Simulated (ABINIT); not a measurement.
## ZrPbO3 in ABINIT: convergence with pawecutdg

Input of the first run (pawecutdg 28 Ha); the others differ in this setting and in those tied to it:

Contents of run.abi:

```
pp_dirpath "./"
pseudos "Pb.GGA_PBE-JTH.xml, Zr.GGA_PBE-JTH.xml, O.GGA_PBE-JTH.xml"

acell 3*1.0 Angstrom
rprim
     4.2089330000     0.0000000000     0.0000000000
     0.0000000000     4.2089330000     0.0000000000
     0.0000000000     0.0000000000     4.2089330000
ntypat 3
znucl 82 40 8
natom 5
typat 1 2 3 3 3
xred
     0.5000000000     0.5000000000     0.5000000000
     0.0000000000     0.0000000000     0.0000000000
     0.0000000000     0.5000000000     0.0000000000
     0.0000000000     0.0000000000     0.5000000000
     0.5000000000     0.0000000000     0.0000000000

ecut 28.0
pawecutdg 28.0

kptopt 1
ngkpt 3 3 3
nshiftk 1
shiftk 0.0 0.0 0.0

ixc -497498
usekden 1
pawxcdev 0

nband 27
occopt 6
tsmear 0.1 eV

nstep 100
tolvrs 1.0e-7

iomode 3
prtwf 0
prtden 0
prteig 0
prtebands 0
enunit 2
```

Potentials or basis: JTH PAW PBE v2.0.

Launch:

```sh
$ abinit run.abi > log 2>&1
```

The cell is a database's computed one.

Hardware: 1 thread of Arm Neoverse V1 (shared host).

```tsv
pawecutdg	energy less the tightest run (meV/atom)	pressure (GPa)	SCF cycles	CPU time (s)	peak memory (GiB)
28 Ha	-1.28	-6.18	23	130	0.15
28.8	-1.35	-6.13	24	130	0.15
33.6	0.06	-6.17	21	120	0.16
42	-0.11	-6.17	22	120	0.17
50.4	-0.15	-6.19	22	120	0.2
61.6	0.01	-6.20	21	120	0.23
75.6	0.05	-6.19	23	140	0.26
92.4	0.00	-6.19	24	150	0.32
```

Against the tightest run, the energy stays within 1 meV/atom from 33.6 on; the pressure stays within 0.1 GPa from 28 Ha on. The tightest run that finished is the yardstick and may itself not be fully converged.

Caveat, for the tightest run too: the k mesh is coarse (spacing up to 0.50 Å⁻¹), so the values aren't converged; the PAW data sets were made with another functional, which shifts forces and pressure a little.
